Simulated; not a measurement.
# LaTaN2O (C2/m): the equilibrium volume, part 2 of 2

At what volume is LaTaN2O (C2/m) free of pressure?

DFT PBE, scalar-relativistic, plane waves, PAW. Earlier steps stand in the parts before.

### Step 3. Relaxing cell and atoms

File input.yaml:

```yaml
crystal:
  lattice:
    - [3.99668536, -4.04880595, 0.0]
    - [3.99668536, 4.04880595, 0.0]
    - [-3.9708187, 0.0, 4.16385391]
  atoms:
    - { symbol: La, position: [0.249566, 0.249566, 0.506906] }
    - { symbol: La, position: [0.750434, 0.750434, 0.493094] }
    - { symbol: "N", position: [0.2312, 0.7688, 0.5] }
    - { symbol: "N", position: [0.325549, 0.325549, 0.031479] }
    - { symbol: "N", position: [0.7688, 0.2312, 0.5] }
    - { symbol: "N", position: [0.674451, 0.674451, 0.968521] }
    - { symbol: O, position: [0.810894, 0.189106, 0.0] }
    - { symbol: O, position: [0.189106, 0.810894, 0.0] }
    - { symbol: Ta, position: [0.0, 0.5, 0.0] }
    - { symbol: Ta, position: [0.5, 0.0, 0.0] }
basis:
  ecutwfc: 420
kpoints:
  mp_grid: { grid: [6, 6, 6] }
hamiltonian:
  xc: pbe
scf:
  occupations: { method: gaussian, width: 0.02 }
output:
  forces: true
  stress: true
  eigenvalues: true
  write_density: true
  write_potential: true
  elf: true
  volumetric_format: npy
relax:
  adjacent_minimum: "off"
  f_tol: 0.005
  max_steps: 80
  cell: { stress_tol: 0.05 }
```

On the command line:

```sh
$ dft run input.yaml --threads 8 --pin off --max-ram 14336MiB --backend cpu --events-out ev --progress --plain --runs-dir out
```

The program printed:

```text
Warning: RAYON_NUM_THREADS=8 ignored (pool sized by the plan → 8); use --threads N
Engine: dft, aarch64-unknown-linux-gnu
Pseudopotentials: kind: paw
Pseudopotential: La, paw, valence charge 11, recommended cutoff 420 eV (normal), La.paw
Pseudopotential: N, paw, valence charge 5, recommended cutoff 420 eV (normal), N.paw
Pseudopotential: O, paw, valence charge 6, recommended cutoff 420 eV (normal), O.paw
Pseudopotential: Ta, paw, valence charge 13, recommended cutoff 420 eV (normal), Ta.paw
Functional definition: PBE
  parameter kappa = 0.804
  parameter beta = 0.06672455060314922
  exchange = pbe_x(kappa = kappa, mu = beta*pi^2/3)
  correlation = pbe_c(beta = beta)
Crystal: 10 atoms, lattice volume = 134.757 Å³
Basis set: ecut = 420 eV, 2657 PW (Γ), exchange–correlation on 80×80×80 points (8 copies of the dense FFT grid, shifted against one another)
Bands: 50, of which v1, the nominal top of the filled ones, is band 40 counted from 1 (39 counted from 0)
Symmetry: 4 space group operations
Space group: C2/m (ITA 12), of the structure as read, at distance tolerance 5.1e-5 Å
k-points: 68 of 216
Non-local potential: La, projectors of the file, l = 0: 3, l = 1: 2, l = 2: 2, l = 3: 3
Non-local potential: N, projectors of the file, l = 0: 2, l = 1: 2, l = 2: 1
Non-local potential: O, projectors of the file, l = 0: 2, l = 1: 2, l = 2: 1
Non-local potential: Ta, projectors of the file, l = 0: 3, l = 1: 2, l = 2: 2, l = 3: 1
PAW form: soft (Blöchl's): semilocal exchange-correlation on the pseudo side does not see the compensation charge
PAW one-centre angular grid: La, 590 points (default); XC on 64 Gauss nodes
PAW one-centre angular grid: N, 110 points (default); XC on 64 Gauss nodes
PAW one-centre angular grid: O, 110 points (default); XC on 64 Gauss nodes
PAW one-centre angular grid: Ta, 590 points (default); XC on 64 Gauss nodes
Initial density: superposition of atomic densities (neutral atoms: chi_scale 0, normalization atom), corrected by the library's trained network
Initial wavefunctions: pseudopotential atomic-orbital guess
Functional: x = pbe(κ = 0.804, μ = 0.2195149727645171), c = pbe(β = 0.06672455060314922)
SCF iter   1: F=—  HF=-35049.830067 eV  |F-HF|=—  |Δ(HF+E_count)|=         —  Δρ=5.79e-3  dr2=5.73e-2  ethr=1.77e-3  ⟨swp⟩=5.9  Hψ=13544  notcnv=0  defer=11
preconditioner: auto → Resta (q_TF=auto, 2.501 Å⁻¹)  ε∞=6.3  [insulator: Δε(μ)=0.830 eV  Ē_g=10.794 eV  σ=0.020 eV  W_gap=1.00  n_scr=26 (ndim 8)  ℏωp=24.8 eV  f_vac=0.000  D(μ)=0.00/eV (n_scr^D=0)  ε∞_Penn≈6.3]
SCF iter   2: F=—  HF=-35049.820635 eV  |F-HF|=—  |Δ(HF+E_count)|=   9.43e-3  Δρ=2.55e-3  dr2=4.71e-3  ethr=7.16e-5  ⟨swp⟩=3.3  Hψ=6131  notcnv=0  defer=339
SCF iter   3: F=—  HF=-35049.820480 eV  |F-HF|=—  |Δ(HF+E_count)|=   1.54e-4  Δρ=1.19e-3  dr2=1.07e-3  ethr=5.89e-6  ⟨swp⟩=2.3  Hψ=5844  notcnv=0  defer=355
SCF iter   4: F=—  HF=-35049.820656 eV  |F-HF|=—  |Δ(HF+E_count)|=   1.76e-4  Δρ=4.47e-4  dr2=1.87e-4  ethr=1.34e-6  ⟨swp⟩=2.7  Hψ=5287  notcnv=0  defer=355
SCF iter   5: F=—  HF=-35049.820669 eV  |F-HF|=—  |Δ(HF+E_count)|=   1.30e-5  Δρ=1.19e-4  dr2=1.75e-5  ethr=2.33e-7  ⟨swp⟩=2.0  Hψ=4537  notcnv=0  defer=355
SCF iter   6: F=—  HF=-35049.820669 eV  |F-HF|=—  |Δ(HF+E_count)|=   1.97e-7  Δρ=2.90e-5  dr2=9.75e-7  ethr=2.19e-8  ⟨swp⟩=2.0  Hψ=4913  notcnv=0  defer=355
SCF iter   7: F=-35049.820669 eV  HF=-35049.820669 eV  |F-HF|=3.13e-10  |Δ(HF+E_count)|=   2.40e-7  Δρ=5.11e-6  dr2=4.20e-8  ethr=1.25e-10  ⟨swp⟩=18.4  Hψ=31598  notcnv=0
SCF 1 converged in 7 iterations: F = -35049.820669 eV  dr2 = 4.20e-8
relax step   1: F+E_penalty+E_count = -35049.82066912 eV  Δ(F+E_penalty+E_count) = +0.000e0 eV  max|allowed force component| = 7.879e-2 eV/Å  Δτ_max = 0.0000 Å  P = -2.627 GPa  Ω = 134.757 Å³  (7 SCF iters, dr2 threshold 1.00e-7 eV, accepted)
Crystal: 10 atoms, lattice volume = 131.913 Å³
Basis set: ecut = 420 eV, 2609 PW (Γ), exchange–correlation on 80×80×80 points (8 copies of the dense FFT grid, shifted against one another)
Initial density: handed on by an earlier stage of this run
Initial wavefunctions: those handed on with the density
iter 1 solved again at ethr=3.60e-5 eV; its pass at ethr=3.10e-3 eV (dr2=2.88e-2 eV) is discarded
SCF iter   1: F=—  HF=-35049.845892 eV  |F-HF|=—  |Δ(HF+E_count)|=         —  Δρ=4.25e-3  dr2=3.02e-2  ethr=3.60e-5  ⟨swp⟩=3.7  Hψ=17725  notcnv=0  defer=13
preconditioner: auto → Resta (q_TF=auto, 2.510 Å⁻¹)  ε∞=6.3  [insulator: Δε(μ)=0.764 eV  Ē_g=10.897 eV  σ=0.020 eV  W_gap=1.00  n_scr=26 (ndim 8)  ℏωp=25.0 eV  f_vac=0.000  D(μ)=0.00/eV (n_scr^D=0)  ε∞_Penn≈6.3]
SCF iter   2: F=—  HF=-35049.840092 eV  |F-HF|=—  |Δ(HF+E_count)|=   5.80e-3  Δρ=1.69e-3  dr2=3.50e-3  ethr=3.60e-5  ⟨swp⟩=3.4  Hψ=5829  notcnv=0  defer=2
SCF iter   3: F=—  HF=-35049.839485 eV  |F-HF|=—  |Δ(HF+E_count)|=   6.07e-4  Δρ=8.42e-4  dr2=1.13e-3  ethr=4.38e-6  ⟨swp⟩=2.8  Hψ=5169  notcnv=0
SCF iter   4: F=—  HF=-35049.839334 eV  |F-HF|=—  |Δ(HF+E_count)|=   1.50e-4  Δρ=3.97e-4  dr2=2.41e-4  ethr=1.41e-6  ⟨swp⟩=2.3  Hψ=5337  notcnv=0
SCF iter   5: F=—  HF=-35049.839299 eV  |F-HF|=—  |Δ(HF+E_count)|=   3.52e-5  Δρ=1.19e-4  dr2=2.50e-5  ethr=3.02e-7  ⟨swp⟩=2.0  Hψ=4850  notcnv=0
SCF iter   6: F=-35049.839295 eV  HF=-35049.839295 eV  |F-HF|=1.05e-7  |Δ(HF+E_count)|=   3.88e-6  Δρ=1.85e-5  dr2=5.13e-7  ethr=1.25e-9  ⟨swp⟩=15.9  Hψ=36898  notcnv=0
SCF 2 converged in 6 iterations: F = -35049.839295 eV  dr2 = 5.13e-7
relax step   2: F+E_penalty+E_count = -35049.83929537 eV  Δ(F+E_penalty+E_count) = -1.863e-2 eV  max|allowed force component| = 7.463e-2 eV/Å  Δτ_max = 0.0187 Å  P = +1.990 GPa  Ω = 131.913 Å³  energy of the carried Pulay correction = +8.194e-3 eV  (6 SCF iters, dr2 threshold 1.00e-6 eV, accepted)
Crystal: 10 atoms, lattice volume = 132.992 Å³
Basis set: ecut = 420 eV, 2621 PW (Γ), exchange–correlation on 80×80×80 points (8 copies of the dense FFT grid, shifted against one another)
iter 1 solved again at ethr=9.57e-6 eV; its pass at ethr=3.10e-3 eV (dr2=7.65e-3 eV) is discarded
SCF iter   1: F=—  HF=-35049.848631 eV  |F-HF|=—  |Δ(HF+E_count)|=         —  Δρ=1.99e-3  dr2=7.53e-3  ethr=9.57e-6  ⟨swp⟩=4.8  Hψ=16783  notcnv=0  defer=17
preconditioner: auto → Resta (q_TF=auto, 2.507 Å⁻¹)  ε∞=6.3  [insulator: Δε(μ)=0.674 eV  Ē_g=10.844 eV  σ=0.020 eV  W_gap=1.00  n_scr=26 (ndim 8)  ℏωp=24.9 eV  f_vac=0.000  D(μ)=0.00/eV (n_scr^D=0)  ε∞_Penn≈6.3]
SCF iter   2: F=—  HF=-35049.847187 eV  |F-HF|=—  |Δ(HF+E_count)|=   1.44e-3  Δρ=9.15e-4  dr2=1.30e-3  ethr=9.41e-6  ⟨swp⟩=2.5  Hψ=5498  notcnv=0  defer=1
SCF iter   3: F=—  HF=-35049.846944 eV  |F-HF|=—  |Δ(HF+E_count)|=   2.43e-4  Δρ=4.76e-4  dr2=4.23e-4  ethr=1.62e-6  ⟨swp⟩=2.4  Hψ=4884  notcnv=0  defer=1
SCF iter   4: F=—  HF=-35049.846859 eV  |F-HF|=—  |Δ(HF+E_count)|=   8.50e-5  Δρ=9.28e-5  dr2=8.60e-6  ethr=5.28e-7  ⟨swp⟩=2.0  Hψ=5203  notcnv=0
SCF iter   5: F=—  HF=-35049.846862 eV  |F-HF|=—  |Δ(HF+E_count)|=   2.23e-6  Δρ=4.45e-5  dr2=2.79e-6  ethr=1.25e-9  ⟨swp⟩=18.5  Hψ=39659  notcnv=0
SCF iter   6: F=-35049.846861 eV  HF=-35049.846861 eV  |F-HF|=1.04e-7  |Δ(HF+E_count)|=   3.49e-7  Δρ=1.52e-5  dr2=2.99e-7  ethr=1.25e-9  ⟨swp⟩=11.7  Hψ=26701  notcnv=0
SCF 3 converged in 6 iterations: F = -35049.846861 eV  dr2 = 2.99e-7
  Residual-converged pass: ⟨swp⟩=1.0  Hψ=3672  notcnv=0  max |occ|·‖R‖ = 7.0e-9 eV (tolerance 1.0e-8 eV)  dr2=2.99e-7  dr2_onsite=1.44e-8  max |Δocc| = 6.4e-145
relax step   3: F+E_penalty+E_count = -35049.84686116 eV  Δ(F+E_penalty+E_count) = -7.566e-3 eV  max|allowed force component| = 6.501e-2 eV/Å  Δτ_max = 0.0144 Å  P = +0.187 GPa  Ω = 132.992 Å³  energy of the carried Pulay correction = +5.066e-3 eV  (6 SCF iters, dr2 threshold 1.00e-6 eV, accepted)
[... 12 lines left out ...]
relax step   4: F+E_penalty+E_count = -35049.85717905 eV  Δ(F+E_penalty+E_count) = -1.032e-2 eV  max|allowed force component| = 2.211e-2 eV/Å  Δτ_max = 0.0958 Å  P = -0.014 GPa  Ω = 133.065 Å³  energy of the carried Pulay correction = +4.855e-3 eV  (7 SCF iters, dr2 threshold 5.45e-7 eV, accepted)
[... 9 lines left out ...]
relax step   5: F+E_penalty+E_count = -35049.85831944 eV  Δ(F+E_penalty+E_count) = -1.140e-3 eV  max|allowed force component| = 6.551e-3 eV/Å  Δτ_max = 0.0183 Å  P = +0.003 GPa  Ω = 133.029 Å³  energy of the carried Pulay correction = +4.959e-3 eV  (5 SCF iters, dr2 threshold 4.93e-7 eV, accepted)
[... 10 lines left out ...]
relax step   6: F+E_penalty+E_count = -35049.85835379 eV  Δ(F+E_penalty+E_count) = -3.434e-5 eV  max|allowed force component| = 6.646e-4 eV/Å  Δτ_max = 0.0040 Å  P = +0.001 GPa  Ω = 133.028 Å³  energy of the carried Pulay correction = +4.961e-3 eV  (6 SCF iters, dr2 threshold 7.11e-9 eV, accepted)
[... 8 lines left out ...]
relax step   7: F+E_penalty+E_count = -35049.85378636 eV  Δ(F+E_penalty+E_count) = +4.567e-3 eV  max|allowed force component| = 7.342e-4 eV/Å  Δτ_max = 0.0000 Å  P = -0.060 GPa  Ω = 133.028 Å³  stress off target by 8.61e-2 GPa  SCF on the basis re-selected at this cell (its energy is not comparable with the rows above)  (5 SCF iters)
[... 10 lines left out ...]
relax step   8: F+E_penalty+E_count = -35049.85390730 eV  Δ(F+E_penalty+E_count) = -1.209e-4 eV  max|allowed force component| = 1.428e-4 eV/Å  Δτ_max = 0.0013 Å  P = -0.001 GPa  Ω = 132.990 Å³  energy of the carried Pulay correction = +1.096e-4 eV  (5 SCF iters, dr2 threshold 1.85e-8 eV, accepted)
iter 1 solved again at ethr=5.16e-8 eV; its pass at ethr=3.10e-3 eV (dr2=4.13e-5 eV) is discarded
SCF iter   1: F=—  HF=-35049.853834 eV  |F-HF|=—  |Δ(HF+E_count)|=         —  Δρ=2.93e-6  dr2=7.31e-9  ethr=5.16e-8  ⟨swp⟩=4.5  Hψ=24749  notcnv=0
eigensolver tolerance schedule: the retry pair's looser diagonalisation over-reported the residual by 5641.75 of it (diagonalisation noise at 0.10 of the residual, at the tolerance the schedule requests for it); recorded, not acted on — ethr = c·dr2/N_el stays at c = 1.0e-1
preconditioner: auto → Resta (q_TF=auto, 2.507 Å⁻¹)  ε∞=6.3  [insulator: Δε(μ)=0.699 eV  Ē_g=10.832 eV  σ=0.020 eV  W_gap=1.00  n_scr=26 (ndim 8)  ℏωp=24.9 eV  f_vac=0.000  D(μ)=0.00/eV (n_scr^D=0)  ε∞_Penn≈6.3]
SCF iter   2: F=—  HF=-35049.853834 eV  |F-HF|=—  |Δ(HF+E_count)|=   4.87e-7  Δρ=1.16e-6  dr2=9.14e-10  ethr=9.14e-12  ⟨swp⟩=3.4  Hψ=8855  notcnv=0
SCF iter   3: F=—  HF=-35049.853834 eV  |F-HF|=—  |Δ(HF+E_count)|=  3.93e-10  Δρ=6.31e-7  dr2=2.03e-10  ethr=1.14e-12  ⟨swp⟩=2.0  Hψ=4848  notcnv=0
SCF iter   4: F=-35049.853834 eV  HF=-35049.853834 eV  |F-HF|=1.46e-11  |Δ(HF+E_count)|=  2.91e-10  Δρ=2.34e-7  dr2=6.23e-11  ethr=1.00e-12  ⟨swp⟩=10.1  Hψ=19343  notcnv=0
SCF 9 converged in 4 iterations: F = -35049.853834 eV  dr2 = 6.23e-11
relax step   9: F+E_penalty+E_count = -35049.85383368 eV  Δ(F+E_penalty+E_count) = +7.362e-5 eV  max|allowed force component| = 1.473e-4 eV/Å  Δτ_max = 0.0000 Å  P = -0.002 GPa  Ω = 132.990 Å³  stress off target by 4.04e-3 GPa  SCF on the basis re-selected at this cell (its energy is not comparable with the rows above)  (4 SCF iters)
basis re-selected at this cell: Δ(F+E_penalty+E_count) = +7.362e-5 eV, ΔP = -0.001 GPa vs the last step (what re-selecting the basis moved, of the pressure what is left beyond the Pulay correction that the steps carried, after the strain that the cell walked since its last selection, with what the two solves' SCF thresholds leave and, on support functions, any second-order correction that the steps lacked; it is no measure of the basis error at this ecutwfc). This SCF's stress stands 4.04e-3 GPa from its target on what of the cell is left free (relax.cell.stress_tol is 5.00e-2 GPa) and its largest allowed force component is 1.47e-4 eV/Å (relax.f_tol is 5.00e-3 eV/Å): within both
SCF converged after 4 iterations
Free energy (F): -35049.853834 eV
Harris-Foulkes:  -35049.853834 eV  (|F-HF|=1.46e-11)
Internal energy: -35049.853834 eV  (E = F + TS)
E sigma→0 (E₀):  -35049.853834 eV
Fermi energy:    14.053851 eV
--- Per-component energies (eV) ---
  E_band       = -198.992450
  E_kinetic    = 1983.741636
  E_local      = -3232.432049  (includes V_loc(G=0)·N_el)
  E_nonlocal   = 499.007042
  E_hartree    = 1126.119140
  E_xc         = -1105.496009
  E_vxc        = -1199.605029  (∫ρ·V_xc dr)
  E_paw        = -28451.984706  (= ΣΔE_a)
  E_vpaw       = -501.947977  (= ΣTr[D̂ρ^β])
  E_aug_tail   = 0.005695  (compensation charges beyond the density's cutoff)
  E_ewald      = -5868.814583
  E_smearing   = -0.000000  (= −TS)
  E_closure    = 0.000000  (closes the sum)
  Σ components = -35049.853834   (vs F -35049.853834, Δ=0.00e0)
--- Forces (eV/Å), atoms counted from 1 ---
  atom   1  La     0.00003397     0.00000000     0.00008202
  atom   2  La    -0.00003397     0.00000000    -0.00008202
  atom   3  N      0.00000000    -0.00014734     0.00000000
  atom   4  N      0.00003834     0.00000000    -0.00009463
  atom   5  N      0.00000000     0.00014734     0.00000000
  atom   6  N     -0.00003834     0.00000000     0.00009463
  atom   7  O      0.00000000     0.00006224     0.00000000
  atom   8  O      0.00000000    -0.00006224     0.00000000
  atom   9  Ta     0.00000000     0.00000000     0.00000000
  atom  10  Ta     0.00000000    -0.00000000     0.00000000
  max |Σ_I F_I| component: 6.78e-21 eV/Å
--- Stress (GPa, compression-positive) ---
       -0.003918       0.000000      -0.000747
        0.000000      -0.001468       0.000000
       -0.000747       0.000000       0.000523
  P = ⅓ Tr σ = -0.0016 GPa (-0.016 kbar)
--- Band table (eV; the first three rows and the last of 68) ---
  k-point 0: bands = ["-54.4926", "-54.4914", "-21.2943", "-21.2095", "-20.9815", "-20.9750", "-20.9486", "-20.9445", "-17.8755", "-17.7646", "-5.5801", "-4.5293", "-2.1925", "-2.0214", "-1.9463", "-1.6184", "-1.6171", "-1.4494", "0.0127", "0.9062", "1.3013", "1.6225", "6.8239", "8.4711", "8.5518", "8.7251", "9.0939", "9.5889", "9.8769", "10.0406", "10.1278", "11.5208", "11.8551", "11.9216", "12.2119", "12.5385", "12.9486", "13.1669", "13.2538", "13.7043", "14.5611", "14.7084", "14.7979", "15.5874", "16.6661", "16.8493", "16.8660", "16.9046", "16.9968", "17.1311"]
  k-point 1: bands = ["-54.4925", "-54.4914", "-21.2950", "-21.2090", "-20.9822", "-20.9667", "-20.9586", "-20.9439", "-17.8631", "-17.7729", "-5.6226", "-4.5800", "-2.3472", "-2.0410", "-1.9210", "-1.5552", "-1.4415", "-1.3863", "0.2340", "0.9312", "1.0345", "1.7500", "6.8568", "8.2203", "8.6396", "8.7629", "9.5166", "9.6302", "9.6911", "9.9675", "10.0664", "11.2963", "11.6745", "11.7012", "11.8024", "12.2961", "12.8125", "12.8487", "13.0453", "13.3843", "14.7456", "15.1947", "15.2327", "15.8354", "16.7316", "16.8491", "16.8735", "16.9418", "17.0425", "17.1252"]
  k-point 2: bands = ["-54.4925", "-54.4915", "-21.2964", "-21.2081", "-20.9834", "-20.9784", "-20.9499", "-20.9428", "-17.8382", "-17.7895", "-5.7323", "-4.6730", "-2.2917", "-2.1805", "-1.7093", "-1.4754", "-1.4438", "-1.3281", "0.3255", "0.8033", "1.3037", "2.0068", "6.8775", "7.6827", "8.4806", "8.8296", "9.1750", "9.4275", "9.6942", "10.0214", "10.0361", "11.1920", "11.2598", "11.3994", "11.8412", "12.0580", "12.3632", "12.4572", "12.7986", "13.2327", "14.8255", "16.0234", "16.2146", "16.3680", "16.8984", "16.8989", "16.9476", "17.0061", "17.0638", "17.1356"]
  k-point 67: bands = ["-54.4920", "-54.4919", "-21.3064", "-21.2029", "-20.9891", "-20.9797", "-20.9445", "-20.9393", "-17.8210", "-17.8019", "-5.4232", "-4.7573", "-2.9003", "-2.3409", "-2.1164", "-1.5598", "-1.4177", "-1.3508", "0.6771", "1.3463", "2.1007", "2.3442", "6.7373", "8.1524", "8.4515", "8.9184", "9.3596", "9.4243", "9.5364", "9.8163", "9.9322", "10.0231", "10.6103", "10.6368", "10.9053", "11.0746", "11.5155", "13.4522", "13.4955", "13.6413", "14.4842", "16.2390", "16.3600", "16.7156", "16.7188", "16.8198", "16.9542", "17.0726", "17.0768", "17.0865"]
--- Relaxed structure (7 steps of the walk, 7 accepted, 2 SCFs on fresh bases) ---
  F+E_penalty+E_count = -35049.85383368 eV   max|allowed force component| = 1.473e-4 eV/Å   (the final SCF, on the basis selected at the relaxed cell)
  cell:  # Å, volume = 132.9899 Å³
    - [3.9727182448391063, -4.029118736955274, -0.012275529604667518]
    - [3.9727182448391063, 4.029118736955274, -0.012275529604667525]
    - [-3.959795676380194, -7.863075433413067e-18, 4.166468861353576]
  atoms:
    - { symbol: La, position: [0.2545163422633256, 0.2545163422633256, 0.509052028546041] }
    - { symbol: La, position: [0.7454836577366741, 0.7454836577366741, 0.4909479714539585] }
    - { symbol: N, position: [0.2499566765388338, 0.750043323461166, 0.4999999999999999] }
    - { symbol: N, position: [0.31209576585629606, 0.31209576585629606, 7.061263478552759e-5] }
    - { symbol: N, position: [0.750043323461166, 0.2499566765388338, 0.4999999999999999] }
    - { symbol: N, position: [0.6879042341437039, 0.6879042341437039, 0.9999293873652145] }
    - { symbol: O, position: [0.8125612925483742, 0.18743870745162586, -4.336808689942018e-19] }
    - { symbol: O, position: [0.18743870745162586, 0.8125612925483742, 1.3010426069826053e-18] }
    - { symbol: Ta, position: [4.3151246464923076e-17, 0.49999999999999994, 2.168404344971009e-19] }
    - { symbol: Ta, position: [0.49999999999999994, 4.358492733391728e-17, 2.168404344971009e-19] }
```

Run time: 48 s. Hardware: 8 threads of Arm Neoverse V1, shared host; peak memory 0.95 GiB.

The steps of the relaxation:

```
step  energy from step 1 (meV/atom)  largest force component (eV/Å)  pressure (GPa)  volume (Å³/atom)
   1                            0.0                           0.079           -2.63            13.476
   2                           -1.9                           0.075            1.99            13.191
   3                           -2.6                           0.065            0.19            13.299
   4                           -3.7                           0.022           -0.01            13.307
   5                           -3.8                           0.007            0.00            13.303
   6                           -3.8                           0.001            0.00            13.303
   7                           -3.3                           0.001           -0.06            13.303
   8                           -3.3                           0.000            0.00            13.299
   9                           -3.3                           0.000            0.00            13.299
```

Step 1 is the start. Step 7 repeats a cell on a basis chosen anew, so the energy can jump there without a move. Step 9 repeats the geometry before it on a plane-wave basis chosen anew for the final cell, which leaves the energy as it was. The run keeps the 4 symmetry operations that it found, so it can't reach a distortion that breaks them.

This gives: volume 13.299 Å³/atom, pressure 0.00 GPa, gap on the mesh 0.70 eV.

### Step 4. The cell, before and after

How the cell compares, before and after:

| cell as typed | before | after | change |
| --- | --- | --- | --- |
| a (Å) | 5.689 | 5.658 | -0.5 % |
| b (Å) | 5.689 | 5.658 | -0.5 % |
| c (Å) | 5.754 | 5.748 | -0.1 % |
| α (°) | 119.00 | 119.03 | +0.03° |
| β (°) | 119.00 | 119.03 | +0.03° |
| γ (°) | 90.74 | 90.81 | +0.07° |
| volume (Å³/atom) | 13.476 | 13.299 | -1.3 % |
| shortest distance (Å) | 2.058 | 2.049 | -0.4 % |
| space group | C2/m | Fmmm | changed |

### Step 5. Results

This closing draws on all 2 parts. Changes of volume or cell count from the first structure of part 1.

| quantity | value |
| --- | --- |
| volume | 13.299 Å³/atom |
| pressure | 0.00 GPa |
| conventional cell | a = 7.945 Å, b = 8.058 Å, c = 8.308 Å, α = 90.00°, β = 90.00°, γ = 90.00° |
| gap on the mesh | 0.70 eV |

Over the 2 runs shown the cell moved from 13.48 to 13.30 Å³/atom, a change of -1.3 %, where the pressure is zero within 0.01 GPa. The space group found at 0.01 Å changed from C2/m to Fmmm. Spin–orbit coupling is left out, though the cell holds Ta; in elements this heavy it can shift levels and gaps by tenths of an eV.

These are semilocal Kohn-Sham gaps, which aren't the measured quantity. Such gaps usually fall short of the measured ones.
